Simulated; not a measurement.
A 5-atom cell of Ag3SI started from a crystallographic database was relaxed with 4 functionals, cell and atoms free, the symmetry of the start kept (meshes: PBE 6×6×6, r2SCAN 6×6×6, PBEsol 6×6×6, LDA 6×6×6). (Simulation; spin polarisation is off.)

The LDA result:
```
Ag S I
1.0
     3.35771    1.93857    2.71643
    -3.35771    1.93857    2.71643
     0.00000   -3.87715    2.71643
Ag S I
3 1 1
Cartesian
  -1.1014 2.6578 3.8840
  -1.7510 -2.2827 3.8840
  2.8524 -0.3751 3.8840
  0.0000 0.0000 0.4070
  0.0000 0.0000 3.9861
```

It is trigonal, R3 (No. 146); conventional cell a = 6.715 Å, c = 8.149 Å, 21.22 Å³ an atom. Ag has 2 S at 2.49–2.55 Å and 2 I at 2.88–3.09 Å; S has 6 Ag at 2.49–2.55 Å; I has 6 Ag at 2.88–3.09 Å.

**Question.** Order the functionals by the relaxed volume, smallest first.
A. r2SCAN
B. LDA
C. PBE
D. PBEsol

**Answer.** B (21.22 Å³/atom), D (22.15 Å³/atom), A (23.63 Å³/atom), C (24.09 Å³/atom).

**Question.** How does the cell change with PBEsol?

**Answer.** a = 6.806 Å, c = 8.281 Å; the volume differs by +4.4 % from LDA's. Ag is surrounded by 2 S at 2.51–2.57 Å and 2 I at 2.93–3.14 Å; S is surrounded by 6 Ag at 2.51–2.57 Å; I is surrounded by 6 Ag at 2.93–3.14 Å.

**Question.** How does the cell change with r2SCAN?

**Answer.** a = 6.921 Å, c = 8.545 Å; the volume differs by +11.4 % from LDA's. Around Ag lie 2 S at 2.54–2.58 Å and 2 I at 3.02–3.23 Å; around S lie 6 Ag at 2.54–2.58 Å; around I lie 6 Ag at 3.02–3.23 Å.

**Question.** Held at the r2SCAN cell, what mean stress does LDA find, and does its sign point to its own minimum?

**Answer.** Yes. LDA -5.59 GPa, and its relaxed volume is -10.2 % from r2SCAN's. Compression counts positive, so a positive stress asks for a larger cell.

Wall time of the runs with 5 atoms in the input: LDA single point, 15 s; PBE band structure, 19 s; PBE relaxation, 41 s; LDA relaxation, 57 s; PBEsol relaxation, 77 s; r2SCAN relaxation, 83 s. They ran on 2 threads (processor not recorded). Launch command: `dft run input.yaml --threads 2 --pin off --max-ram 29491MiB --backend cpu --events-out ev --progress --plain --runs-dir out`. This isn't a like-for-like benchmark. The program was a development build.
